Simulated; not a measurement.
Run, Ba3BAsO3

The input, for the program (plane waves, PAW):

```yaml
crystal:
  lattice:
    - [5.59986, 0.0, 0.0]
    - [-2.79993, 4.849623, 0.0]
    - [0.0, 0.0, 13.782868]
  atoms:
    - { symbol: As, position: [0.0, 0.0, 0.0] }
    - { symbol: As, position: [0.0, 0.0, 0.5] }
    - { symbol: O, position: [0.5225, 0.045, 0.25] }
    - { symbol: O, position: [0.4775, 0.5225, 0.75] }
    - { symbol: O, position: [0.955, 0.4775, 0.25] }
    - { symbol: O, position: [0.4775, 0.955, 0.75] }
    - { symbol: O, position: [0.5225, 0.4775, 0.25] }
    - { symbol: O, position: [0.045, 0.5225, 0.75] }
    - { symbol: Ba, position: [0.33333, 0.66667, 0.09945] }
    - { symbol: Ba, position: [0.66666, 0.33333, 0.59945] }
    - { symbol: Ba, position: [0.33333, 0.66667, 0.40055] }
    - { symbol: Ba, position: [0.66667, 0.33334, 0.90055] }
    - { symbol: B, position: [0.33333, 0.66667, 0.75] }
    - { symbol: B, position: [0.66666, 0.33333, 0.25] }
    - { symbol: Ba, position: [0.0, 0.0, 0.25] }
    - { symbol: Ba, position: [0.0, 0.0, 0.75] }
  symmetry: { tolerance: 0.0003 }
kpoints:
  mp_grid: { grid: [5, 5, 2], shift: [0, 0, 0] }
magnetization:
  spin_polarized: false
scf:
  occupations: { method: gaussian, width: 0.0856 }
  lower_state_search: "off"
  max_iter: 200
hamiltonian:
  pseudopotentials: { kind: paw }
  xc: pbe
basis:
  ecutwfc: 420
  fft_grid_basis: typed
output:
  forces: true
  stress: true
  eigenvalues: true
  populations: true
  elf: true
  write_potential: true
  volumetric_format: npy
  dos:
    e_range: [-12, 8]
    de: 0.05
    projected: { site_lists: { As: [As], B: [B], Ba: [Ba], O: [O] } }
checkpoint:
  read: saved_state
```

The saved state is an earlier solution for the same cell, perhaps on another mesh. 

Parts of the output:

```
Warning: the atoms were moved onto the symmetric positions of the space group found under crystal.symmetry.tolerance 3.0e-4 (fractional; no operation is sought that the atoms, as they stand in a round, miss by more than twice it, and no atom is moved by as much as it), and the run uses the moved positions.
Pseudopotentials: kind: paw
Pseudopotential: As, paw, valence charge 15, recommended cutoff 420 eV (normal), As.paw
Pseudopotential: O, paw, valence charge 6, recommended cutoff 420 eV (normal), O.paw
Pseudopotential: Ba, paw, valence charge 10, recommended cutoff 420 eV (normal), Ba.paw
Pseudopotential: B, paw, valence charge 3, recommended cutoff 420 eV (normal), B.paw
Functional definition: PBE
  exchange = pbe_x(kappa = kappa, mu = beta*pi^2/3)
  correlation = pbe_c(beta = beta)
Crystal: 16 atoms, lattice volume = 374.304 Å³
Basis set: ecut = 420 eV, 7319 PW (Γ), exchange–correlation on 80×80×192 points (8 copies of the dense FFT grid, shifted against one another)
Bands: 82, of which v1, the nominal top of the filled ones, is band 66 counted from 1 (65 counted from 0)
Symmetry: 24 space group operations
Space group: P63/mmc (ITA 194), of the structure as read, at distance tolerance 2.2e-3 Å
k-points: 10 of 50
Initial density: read from a saved state, or passed on in memory by an earlier SCF of this step, an earlier step, the calling program or the single point that the run made first
Functional: x = pbe(κ = 0.804, μ = 0.2195), c = pbe(β = 0.0667)
SCF iter   1: F=—  Δρ=3.94e-4  dr2=4.48e-4
SCF iter   2: F=—  Δρ=2.17e-4  dr2=1.52e-4
SCF iter   3: F=—  Δρ=6.81e-5  dr2=1.86e-5
SCF iter   4: F=—  Δρ=2.75e-5  dr2=1.90e-6
SCF iter   5: F=—  Δρ=7.62e-6  dr2=1.93e-7
SCF iter   6: F=-49147.9149 eV  Δρ=2.56e-6  dr2=3.85e-8
Free energy (F): -49147.9149 eV
Harris-Foulkes:  -49147.9149 eV  (|F-HF|=3.04e-8)
Internal energy: -49147.9149 eV  (E = F + TS)
E sigma→0 (E₀):  -49147.9149 eV
Fermi energy:    8.5488 eV
--- Forces (eV/Å), atoms counted from 1 ---
  atom   1  As     0.0000     0.0000     0.0000
  atom   2  As     0.0000     0.0000     0.0000
  atom   3  O      0.0000    -0.0711     0.0000
  atom   4  O      0.0616    -0.0356     0.0000
  atom   5  O      0.0616     0.0356     0.0000
  atom   6  O      0.0000     0.0711     0.0000
  atom   7  O     -0.0616     0.0356     0.0000
  atom   8  O     -0.0616    -0.0356     0.0000
  atom   9  Ba     0.0000     0.0000     0.2167
  atom  10  Ba     0.0000     0.0000     0.2167
  atom  11  Ba     0.0000     0.0000    -0.2167
  atom  12  Ba     0.0000     0.0000    -0.2167
  atom  13  B      0.0000     0.0000     0.0000
  atom  14  B      0.0000     0.0000     0.0000
  atom  15  Ba     0.0000     0.0000     0.0000
  atom  16  Ba     0.0000     0.0000     0.0000
--- Stress (GPa, compression-positive) ---
       -0.6430       0.0000       0.0000
        0.0000      -0.6430       0.0000
        0.0000       0.0000       0.0669
  P = ⅓ Tr σ = -0.4064 GPa (-4.064 kbar)
--- Löwdin populations: 16 sites ---
  site symbol       q [e]
     0     As     16.7338
     1     As     16.7338
     2      O      6.8782
     3      O      6.8782
     4      O      6.8782
     5      O      6.8782
     6      O      6.8782
     7      O      6.8782
     8     Ba      8.3796
     9     Ba      8.3796
    10     Ba      8.3796
    11     Ba      8.3796
    12      B      2.5746
    13      B      2.5746
    14     Ba      8.3092
    15     Ba      8.3092
  spilling = 0.0150 (of n_electrons = 132.0000)
```

Absolute energies hang on the potentials; compare differences alone.

Origin: a database entry at a rescaled volume.

The run behind this (16 atoms in its input) took 18 s (wall time) on one thread (processor not recorded). The program was a development build.
